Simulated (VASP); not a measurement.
# GeSe2 (I-4) in VASP: relaxation of cell and atoms with PBE

Aim: the relaxation of cell and atoms of GeSe2 with PBE.

All numbers are computed with VASP 6.6.1; they aren't measurements. Logs are shortened: lines on timing, memory, paths and dates and some standing lists are left out, and cuts for length are marked.

## Step 1: The structure

It takes space group I-42d (No. 122, tetragonal). The conventional cell has a = 6.046 Å, b = 6.046 Å, c = 9.688 Å, α = 90.00°, β = 90.00°, γ = 90.00°. Ge (site symmetry -4) has 4 Se at 2.40 Å as nearest neighbours. Se (site symmetry 2) is surrounded by 2 Ge at 2.40 Å.

## Step 2: Relaxation of cell and atoms, PBE

Input file INCAR:

```
SYSTEM = GeSe2
ALGO     = Normal         ! electronic algorithm
EDIFF    = 1E-7           ! SCF threshold, eV
EDIFFG   = -0.005         ! ionic threshold
ENCUT    = 520            ! plane-wave cutoff, eV
GGA      = PE             ! functional
IBRION   = 2              ! ionic algorithm
ISIF     = 3              ! what is computed and relaxed
ISMEAR   = 0              ! smearing method
KPAR     = 4            
LASPH    = .TRUE.         ! aspherical terms in the spheres
LCHARG   = .FALSE.        ! write CHGCAR
LREAL    = .FALSE.        ! projectors in reciprocal space
LWAVE    = .FALSE.        ! write WAVECAR
NELM     = 120            ! most SCF steps
NSW      = 60             ! ionic steps
POTIM    = 0.3            ! step
PREC     = Accurate       ! precision mode
SIGMA    = 0.03           ! smearing width, eV
```

Input file KPOINTS:

```
k-points
0
G
  6 6 6
  0 0 0
```

Input file POSCAR:

```
GeSe2                                   
1.0
   -3.0228750460      3.0228752805      4.8438535218
    3.0228750460     -3.0228752805      4.8438535218
    3.0228752805      3.0228750460     -4.8438535218
  Ge              Se            
     2     4
Direct
     0.5000000000000000    0.5000000000000000    0.0000000000000000
     0.2500000000000000    0.7500000000000000    0.5000000000000000
     0.3747841781923834    0.8601598845457856    0.9851134256508981
     0.1398401154542146    0.1249535411051052    0.5146242936465977
     0.8750464588948945    0.3896707525414927    0.0148865743491021
     0.6103292474585076    0.6252158218076167    0.4853757063534022
```

Potentials or basis: VASP PAW PBE potentials, release 64 (Ge_d, Se).

On the command line:

```console
cat potpaw_PBE.64/Ge_d/POTCAR potpaw_PBE.64/Se/POTCAR > POTCAR
mpirun -np 4 vasp_std > vasp.out
```

OUTCAR:

```text
SYSTEM = GeSe2
   EDIFF = 1E-7
   EDIFFG = -0.005
   ENCUT = 520
   GGA = PE
   IBRION = 2
   ISIF = 3
   ISMEAR = 0
   LASPH = .TRUE.
   LREAL = .FALSE.
   NELM = 120
   NSW = 60
   POTIM = 0.3
   PREC = Accurate

 ion  position               nearest neighbor table
   1  0.500  0.500  0.000-   3 2.40   4 2.40   6 2.40   5 2.40
   2  0.250  0.750  0.500-   4 2.40   6 2.40   5 2.40   3 2.40
   3  0.375  0.860  0.985-   2 2.40   1 2.40
   4  0.140  0.125  0.515-   2 2.40   1 2.40
   5  0.875  0.390  0.015-   2 2.40   1 2.40
   6  0.610  0.625  0.485-   2 2.40   1 2.40

  LATTYP: Found a body centered tetragonal cell.
 ALAT       =     6.0457503265
 C/A-ratio  =     1.6023994575

  Lattice vectors:

 A1 = (  -3.0228750460,   3.0228752805,   4.8438535218)
 A2 = (   3.0228750460,  -3.0228752805,   4.8438535218)
 A3 = (   3.0228752805,   3.0228750460,  -4.8438535218)

Analysis of symmetry for initial positions (statically):
=====================================================================
 Subroutine PRICEL returns:
 Original cell was already a primitive cell.

 Routine SETGRP: Setting up the symmetry group for a
 body centered tetragonal supercell.

 Subroutine GETGRP returns: Found  4 space group operations
 (whereof  4 operations were pure point group operations)
 out of a pool of 16 trial point group operations.

The static configuration has the point symmetry S_4 .

Analysis of symmetry for dynamics (positions and initial velocities):
=====================================================================
 Subroutine PRICEL returns:
 Original cell was already a primitive cell.

 Routine SETGRP: Setting up the symmetry group for a
 body centered tetragonal supercell.

 Subroutine GETGRP returns: Found  4 space group operations
 (whereof  4 operations were pure point group operations)
 out of a pool of 16 trial point group operations.

The dynamic configuration has the point symmetry S_4 .

 Subroutine INISYM returns: Found  4 space group operations
 (whereof  4 operations are pure point group operations),
 and found     1 'primitive' translations

----------------------------------------------------------------------------------------

                                     Primitive cell

  volume of cell :     177.0482

  direct lattice vectors                    reciprocal lattice vectors
    -3.022875046  3.022875281  4.843853522     0.000000006  0.165405441  0.103223600
     3.022875046 -3.022875281  4.843853522     0.165405441 -0.000000006  0.103223600
     3.022875281  3.022875046 -4.843853522     0.165405448  0.165405435  0.000000000

  length of vectors
     6.460531359  6.460531359  6.460531359     0.194971977  0.194971977  0.233918618

  position of ions in fractional coordinates (direct lattice)
     0.500000000  0.500000000  0.000000000
     0.250000000  0.750000000  0.500000000
     0.374784178  0.860159885  0.985113426
     0.139840115  0.124953541  0.514624294
     0.875046459  0.389670753  0.014886574
     0.610329247  0.625215822  0.485375706

  ion indices of the primitive-cell ions
   primitive index   ion index
                 1           1
                 2           2
                 3           3
                 4           4
                 5           5
                 6           6

----------------------------------------------------------------------------------------

 KPOINTS: k-points

Automatic generation of k-mesh.
 Grid dimensions read from file:
 generate k-points for:    6    6    6

 Generating k-lattice:

  Cartesian coordinates                     Fractional coordinates (reciprocal lattice)
     0.000000001  0.027567574  0.017203933     0.166666667  0.000000000  0.000000000
     0.027567574 -0.000000001  0.017203933     0.000000000  0.166666667  0.000000000
     0.027567575  0.027567572  0.000000000    -0.000000000  0.000000000  0.166666667

  Length of vectors
     0.032495329  0.032495329  0.038986436

  Shift w.r.t. Gamma in fractional coordinates (k-lattice)
     0.000000000  0.000000000  0.000000000

 Subroutine IBZKPT returns following result:
 ===========================================

 Found     36 irreducible k-points:

 Following reciprocal coordinates:
            Coordinates               Weight
  0.000000  0.000000  0.000000      1.000000
  0.166667 -0.000000  0.000000      8.000000
  0.333333 -0.000000  0.000000      8.000000
  0.500000 -0.000000  0.000000      4.000000
  0.166667  0.166667 -0.000000      8.000000
  0.333333  0.166667  0.000000      8.000000
[... 16 lines left out ...]
 -0.333333  0.333333 -0.166667      4.000000
 -0.166667  0.333333  0.166667      8.000000
 [... further k-points ...]
   k-points           NKPTS =     36   k-points in BZ     NKDIM =     36   number of bands    NBANDS=     31
   number of dos      NEDOS =    301   number of ions     NIONS =      6
   total plane-waves  NPLWV = 110592
   dimension x,y,z NGX =    48 NGY =   48 NGZ =   48
   dimension x,y,z NGXF=    96 NGYF=   96 NGZF=   96
   ions per type =               2   4
   NGX,Y,Z   is equivalent  to a cutoff of  12.35, 12.35, 12.35 a.u.
   NGXF,Y,Z  is equivalent  to a cutoff of  24.70, 24.70, 24.70 a.u.
 SYSTEM =  GeSe2
   PREC   = accura    normal or accurate (medium, high low for compatibility)
   ISTART =      0    job   : 0-new  1-cont  2-samecut
   ICHARG =      2    charge: 1-file 2-atom 10-const
   ISPIN  =      1    spin polarized calculation?
   LNONCOLLINEAR =      F non collinear calculations
   LSORBIT =      F    spin-orbit coupling
   LASPH  =      T    aspherical Exc in radial PAW
   ENCUT  =  520.0 eV  38.22 Ry    6.18 a.u.  12.01 12.01 12.01*2*pi/ulx,y,z
   NELM   =    120;   NELMIN=  2; NELMDL= -5     # of ELM steps
   EDIFF  = 0.1E-06   stopping-criterion for ELM
   LREAL  =      F    real-space projection
   EDIFFG = -.5E-02   stopping-criterion for IOM
   NSW    =     60    number of steps for IOM
   IBRION =      2    ionic relax: 0-MD 1-quasi-New 2-CG
   NFREE  =      1    steps in history (QN), initial steepest desc. (CG)
   ISIF   =      3    stress and relaxation
   ISYM   =      2    0-nonsym 1-usesym 2-fastsym
   POTIM  = 0.3000    time-step for ionic-motion
   TEBEG  =    0.0;   TEEND  =   0.0 temperature during run
   PSTRESS=    0.0 pullay stress
   NELECT =      52.0000    total number of electrons
   NUPDOWN=      -1.0000    fix difference up-down
   EMIN   =  10.00;   EMAX   =-10.00  energy-range for DOS
   EFERMI =   0.00;   METHOD = LEGACY
   ISMEAR =     0;   SIGMA  =   0.03  broadening in eV -4-tet -1-fermi 0-gaus
   EFERMI_NEDOS =   21; number of points for ismear=-14 and -15
   IALGO  =     38    algorithm
   IMIX   =      4    mixing-type and parameters
     AMIX     =   0.40;   BMIX     =  1.00
     AMIX_MAG =   1.60;   BMIX_MAG =  1.00
  volume/ion in A,a.u.               =      29.51       199.13
  Fermi-wavevector in a.u.,A,eV,Ry     =   1.088209  2.056416 16.111990  1.184198
  Thomas-Fermi vector in A             =   2.224385
   LORBIT       =      0    0 simple, 1 ext, 2 COOP (PROOUT), +10 PAW based schemes
   GGA     = PE    functional components
   LHFCALC =     F    Hartree Fock is set to
   AEXX    =    0.0000 exact exchange contribution
   IVDW    =     0    specifies the selected vdW correction
   LEPSILON=     F    determine dielectric tensor
   LRPA    =     F    only Hartree local field effects (RPA)
 conjugate gradient relaxation of ions
 non-spin polarized calculation
 Gauss-broadening in eV      SIGMA  =   0.03
  energy-cutoff  :      520.00
  volume of cell :      177.05
 maximum number of plane-waves:      4798
   NGX = 25   NGY = 25   NGZ = 25

--------------------------------------- Ionic step        1  -------------------------------------------

 number of electron      51.9999993 magnetization

 Free energy of the ion-electron system (eV)
  ---------------------------------------------------
  ext. energy  EPLUGINS =         0.00000000
  ---------------------------------------------------
  free energy    TOTEN  =       -24.58314227 eV

  energy without entropy =      -24.58314227  energy(sigma->0) =      -24.58314227

------------------------ aborting loop because EDIFF is reached ----------------------------------------

  FORCE on cell =-STRESS in cart. coord.  units (eV):
  Direction    XX          YY          ZZ          XY          YZ          ZX
  --------------------------------------------------------------------------------------
  -------------------------------------------------------------------------------------
  Total        0.0371796      0.0371796     -0.0030116     -0.0000000      0.0000000      0.0000000
  in kB        0.3364529      0.3364529     -0.0272536     -0.0000002      0.0000000      0.0000000
  external PRESSURE =       0.2152174 kB  Pullay stress =       0.0000000 kB
[... 225 lines left out ...]
  energy  without entropy=      -24.5832583079  energy(sigma->0) =      -24.58325831

--------------------------------------- Ionic step        7  -------------------------------------------

 number of electron      51.9999997 magnetization

 Free energy of the ion-electron system (eV)
  ---------------------------------------------------
  ext. energy  EPLUGINS =         0.00000000
  ---------------------------------------------------
  free energy    TOTEN  =       -24.58332556 eV

  energy without entropy =      -24.58332556  energy(sigma->0) =      -24.58332556

 E-fermi :   1.6030     XC(G=0):  -8.4185

 val. band max:        1.4058242266   @ k =   0.0000   0.0000   0.0000
 cond. band min:       3.0384122805   @ k =   0.5000   0.5000   0.5000
 fundamental gap:      1.6325880539
 Fermi energy:         1.6030049883

 k-point     1 :       0.0000    0.0000    0.0000
  band No.  band energies     occupation
      1     -23.2441      2.00000
      2     -23.2374      2.00000
      3     -23.2374      2.00000
      4     -23.2339      2.00000
      5     -23.2264      2.00000
      6     -23.2264      2.00000
[... 805 lines left out ...]
     30       5.7695      0.00000
     31       6.2441      0.00000

 [... further k-points ...]

------------------------ aborting loop because EDIFF is reached ----------------------------------------

  FORCE on cell =-STRESS in cart. coord.  units (eV):
  Direction    XX          YY          ZZ          XY          YZ          ZX
  --------------------------------------------------------------------------------------
  -------------------------------------------------------------------------------------
  Total        0.0256644      0.0256644     -0.0104611     -0.0000000     -0.0000000      0.0000000
  in kB        0.2316189      0.2316189     -0.0944104     -0.0000003     -0.0000000      0.0000000
  external PRESSURE =       0.1229425 kB  Pullay stress =       0.0000000 kB
[... 21 lines left out ...]
  FREE ENERGIE OF THE ION-ELECTRON SYSTEM (eV)
  ---------------------------------------------------
  free  energy   TOTEN  =       -24.5833255649 eV

  energy  without entropy=      -24.5833255649  energy(sigma->0) =      -24.58332556

 reached required accuracy - stopping structural energy minimisation
```

Wall time 2.3 min (4 MPI ranks of Intel Xeon 6975P-C (Granite Rapids), shared host); peak memory 0.44 GiB.

What came out:

```yaml
Free_energy: -24.5833 eV
Relaxed_volume: 29.59 Å³/atom
Relaxed_cell: a = 6.462 Å, b = 6.462 Å, c = 6.462 Å, α = 124.09°, β = 124.09°, γ = 83.05°
Space_group_after_relaxing_to_0.05_Å: I-42d (No. 122)
Energy_gained_by_relaxing: 0.0 meV/atom
Ionic_steps: 7
Pressure_after_relaxing: 0.0 GPa
Band_gap_on_the_k_mesh: 1.63 eV, indirect (least direct gap 1.67 eV)
```

Forces in eV/Å, atoms in the order of the input:
```
Ge   0.000  0.000  0.000
Ge   0.000  0.000  0.000
Se   0.000 -0.002  0.002
Se  -0.002  0.000 -0.002
Se   0.000  0.002  0.002
Se   0.002  0.000 -0.002
```

The path:
```tsv
step	energy change (eV)	largest force (eV/Å)	pressure (GPa)	volume (Å³)
1	0.0000	0.0066	0.02	177.05
2	0.0000	0.0086	0.01	177.11
3	0.0000	0.0146	-0.03	177.29
4	0.0000	0.0140	-0.04	177.30
5	-0.0001	0.0119	-0.03	177.33
6	-0.0001	0.0080	-0.01	177.40
7	-0.0002	0.0025	0.01	177.53
```

Final structure:
```yaml
crystal:
  lattice:
    - [-3.02893, 3.02893, 4.83757]
    - [3.02893, -3.02893, 4.83757]
    - [3.02893, 3.02893, -4.83757]
  atoms:
    - { symbol: Ge, position: [0.50000, 0.50000, 0.00000] }
    - { symbol: Ge, position: [0.25000, 0.75000, 0.50000] }
    - { symbol: Se, position: [0.37502, 0.85939, 0.98443] }
    - { symbol: Se, position: [0.14061, 0.12505, 0.51564] }
    - { symbol: Se, position: [0.87495, 0.39059, 0.01557] }
    - { symbol: Se, position: [0.60941, 0.62498, 0.48436] }
```
